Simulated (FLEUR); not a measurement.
# Ni3Pt under changes of volume

One of the cells (11.904 Å³/atom); the others are scaled copies at fixed shape and fractional positions:

```
Pt Ni
1.0
     3.62457    0.00000    0.00000
     0.00000    3.62457    0.00000
     0.00000    0.00000    3.62457
Pt Ni
1 3
Cartesian
  0.0000 0.0000 0.0000
  1.8123 1.8123 0.0000
  0.0000 1.8123 1.8123
  1.8123 0.0000 1.8123
```

The cell comes from a database or a generator and needn't be the stable form of this composition.

| Property | Result |
| --- | --- |
| Program | FLEUR MaX-R8.1 (later development tree) |
| Functional | LDA |
| Potentials or basis | all-electron |
| Basis | FLAPW |
| Kmax | 5.16 1/bohr |
| k mesh | 7 × 7 × 7 |
| Occupations | fermi-dirac, width 0.05 eV |
| Spin | collinear spin, ferromagnetic start |
| Starting moments | [0.0, 1.0, 1.0, 1.0] μB |

```csv
volume (Å³/atom),energy over the lowest point (meV/atom),moment (μB per cell)
11.190,0.00,1.86
11.428,0.45,1.92
11.904,23.58,2.00
12.381,71.39,2.06
12.619,?,?
```

**Question.** What does the run at 12.619 Å³/atom give?

**Answer.** Energy over the lowest point 102.60 meV/atom; moment 2.10 μB per cell.

Worked out: A Birch-Murnaghan fit of order 2 (a polynomial in V^(-2/3)) to the other rows has its minimum at 11.29 Å³/atom with B0 = V·E''(V) = 257 GPa. It gives 103.05 meV/atom at 12.619 Å³/atom, against the run's 102.60. A parabola through the other rows of the moment, of slope 0.0567 μB per Å³/atom there, extrapolates to 2.08 μB, against the run's 2.10.

Energies are extrapolated to zero smearing.

Cost: 5 timed runs behind this (LDA equation of state; inputs of 4 atoms) needed 6.4 to 8.3 min of wall time each (median 6.6 min), on one thread of Arm Neoverse V1. Launch command: `inpgen -f crystal.txt -profile fastHighL; fleur_MPI`. The hosts were shared with other jobs.
